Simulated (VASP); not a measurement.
# Relaxed cell and band gap by functional: compounds in the zincblende structure

VASP 6.6.1; each system has one starting cell and one k mesh. ENCUT: 600 eV.

LDA, PW92 (libxc) runs on LDA potentials, the others on PBE ones.

Volume (Å³/atom):

| Functional | BN | InP | GaAs |
|---|---|---|---|
| PBE | 5.95 | 26.44 | 23.75 |
| LDA, PW92 (libxc) | 5.74 | 24.69 | 22.02 |
| MS0 | 5.87 | 25.94 | 22.94 |
| RGE2 (libxc) | 5.93 | 25.80 | 23.06 |
| TPSS | 5.95 | 26.33 | 23.25 |
| revTPSS | 5.93 | 25.97 | 22.72 |

LDA, PW92 (libxc) below PBE for every system; MS0 below PBE for every system; RGE2 (libxc) below PBE for every system; revTPSS below PBE for every system.

Gap, path and mesh (eV):

| Functional | BN | InP | GaAs |
|---|---|---|---|
| PBE | 4.45 | 0.44 | 0.15 |
| LDA, PW92 (libxc) | 4.38 | 0.58 | 0.48 |
| MS0 | 5.24 | 1.05 | 0.75 |
| RGE2 (libxc) | 4.23 | 0.59 | 0.41 |
| TPSS | 4.45 | 0.60 | 0.45 |
| revTPSS | 4.31 | 0.65 | 0.66 |

MS0 above PBE for every system.

Limits: Spin-orbit coupling is left out, which matters most with heavy elements.

## Input for BN under PBE

INCAR.step1:
```
ALGO = Normal ; EDIFF = 1E-7
EDIFFG = -0.005 ; ENCUT = 600
GGA = PE ; GGA_COMPAT = F
IBRION = 2 ; ISIF = 3
ISMEAR = 0 ; LASPH = T
LCHARG = F ; LREAL = F
LWAVE = F ; NELM = 150
NSW = 60 ; PREC = Accurate
SIGMA = 0.02
```

INCAR.step2, as INCAR.step1 but for:
```
- NSW = 60
+ NSW = 40
```

INCAR.step3, as INCAR.step2 but for:
```
- EDIFFG = -0.005
- IBRION = 2
- ISIF = 3
- NSW = 40
+ ISIF = 2
+ NBANDS = 11
```

KPOINTS:
```
k-points
0
Gamma
  10 10 10
```

KPOINTS_OPT:
```
path GXWKGLUWLK,UX
8
line-mode
reciprocal
 0.0000000000  0.0000000000  0.0000000000  G
 0.5000000000  0.0000000000  0.5000000000  X

 0.5000000000  0.0000000000  0.5000000000  X
 0.5000000000  0.2500000000  0.7500000000  W

 0.5000000000  0.2500000000  0.7500000000  W
 0.3750000000  0.3750000000  0.7500000000  K

 0.3750000000  0.3750000000  0.7500000000  K
[... 10 lines left out ...]

 0.5000000000  0.2500000000  0.7500000000  W
 0.5000000000  0.5000000000  0.5000000000  L

 0.5000000000  0.5000000000  0.5000000000  L
 0.3750000000  0.3750000000  0.7500000000  K

 0.6250000000  0.2500000000  0.6250000000  U
 0.5000000000  0.0000000000  0.5000000000  X
```

POSCAR.step1:
```
BN
1.0
    0.0000000000      1.8130010000      1.8130010000
    1.8130010000      0.0000000000      1.8130010000
    1.8130010000      1.8130010000      0.0000000000
N B
1 1
Direct
    0.2500000000      0.2500000000      0.2500000000
    0.0000000000      0.0000000000      0.0000000000
```

Commands (each step's output is kept before the next begins):
```
cat potpaw_PBE.64/N/POTCAR potpaw_PBE.64/B/POTCAR > POTCAR
cp INCAR.step1 INCAR
cp POSCAR.step1 POSCAR
mpirun -np 1 vasp_std > vasp.out
cp CONTCAR POSCAR
rm WAVECAR CHG
cp INCAR.step2 INCAR
mpirun -np 1 vasp_std > vasp.out
cp CONTCAR POSCAR
rm WAVECAR CHG
cp INCAR.step3 INCAR
mpirun -np 1 vasp_std > vasp.out
```

Time and hardware: 18 timed runs behind this (inputs of 2 atoms) needed 16 s to 14 min of wall time each (median 2.1 min), on 1 to 2 MPI ranks of various AMD EPYC and Intel Xeon processors. The hosts were shared, so the times are rough.
